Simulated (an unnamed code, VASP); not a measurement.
TaS2 in VASP and in the unnamed code

File INCAR:

```
SYSTEM = TaS2
PREC = Accurate
ENCUT = 520
EDIFF = 1E-6
ISMEAR = 0
SIGMA = 0.027000000000000003
LREAL = .False.
LASPH = .True.
NELM = 80
ALGO = Fast
ISIF = 2
LWAVE = .False.
LCHARG = .False.
GGA = PE
```

The input KPOINTS:

```
Automatic mesh
0
Gamma
  9 9 5
  0 0 0
```

File POSCAR:

```
TaS2
1.0
    3.3500000000      0.0000000000      0.0000000000
   -1.6750000000      2.9011851027      0.0000000000
    0.0000000000      0.0000000000      5.8600000000
Ta S
1 2
Direct
    0.0000000000      0.0000000000      0.0000000000
    0.6666666667      0.3333333333      0.7500000000
    0.3333333333      0.6666666667      0.2500000000
```

File input.yaml:

```yaml
crystal:
  lattice:
    - [3.35, 0.0, 0.0]
    - [-1.675, 2.9011851027, 0.0]
    - [0.0, 0.0, 5.86]
  atoms:
    - { symbol: Ta, position: [0.0, 0.0, 0.0] }
    - { symbol: S, position: [0.6666666667, 0.3333333333, 0.75] }
    - { symbol: S, position: [0.3333333333, 0.6666666667, 0.25] }
hamiltonian:
  xc: pbe
  pseudopotentials: { kind: paw }
kpoints:
  mp_grid: { grid: [9, 9, 5] }
scf:
  occupations: { method: gaussian, width: 0.027 }
output:
  forces: true
  stress: true
  eigenvalues: true
```

Alike in both runs: task single point; functional PBE; k mesh 9 × 9 × 5; occupations gaussian, width 0.027 eV; no spin polarisation.

|  | VASP | unnamed code |
| --- | --- | --- |
| version | VASP 6.6.1 | unnamed code |
| potentials or method | VASP PAW PBE potentials, release 64 (Ta_pv, S) | unnamed-code PAW |
| plane-wave cutoff (eV) | 520 | 420 |
| valence electrons in the cell | 23 | 25 |

```tsv
	VASP	unnamed code	unnamed code less VASP
gap on the k mesh at the Fermi level (eV)	none	none	-
pressure (GPa)	9.1	9.1	+0.01
largest component of the traceless stress (GPa)	3.40	3.34	-0.063
rms of the force components (eV/Å)	0.594	0.588	-0.0056
```

Atom by atom the forces differ by 0.006 eV/Å (rms over components). A gap of «none» marks a metal or a gap that the smearing closes. The two sets of potentials don't hold the same shells in valence.

Caveats: this functional lacks dispersion, which binds the layers, so the pressure and a relaxed spacing across them are unreliable; forces of over 1 eV/Å show positions far from the minimum, so gaps and moduli don't describe the material at rest. The runs have no spin-orbit coupling, so splittings on Ta are missing.

Run times:

|  | VASP | unnamed code |
| --- | --- | --- |
| wall time | not given | 3.1 s |
| run on | 1 core | 2 threads |
| processor | Intel Xeon Platinum 8488C (Sapphire Rapids) | Intel Xeon at 2.5 GHz (Skylake/Cascade Lake) |
| launch command | `mpirun -np 1 vasp_std > vasp.out` | `dft run input.yaml --threads 2 --pin off --max-ram 5632MiB --backend cpu --events-out ev --progress --plain --runs-dir out` |

Each run was timed once on a host shared with other jobs, which can slow it. A run may also have computed things that aren't shown. The unnamed code was a development build.
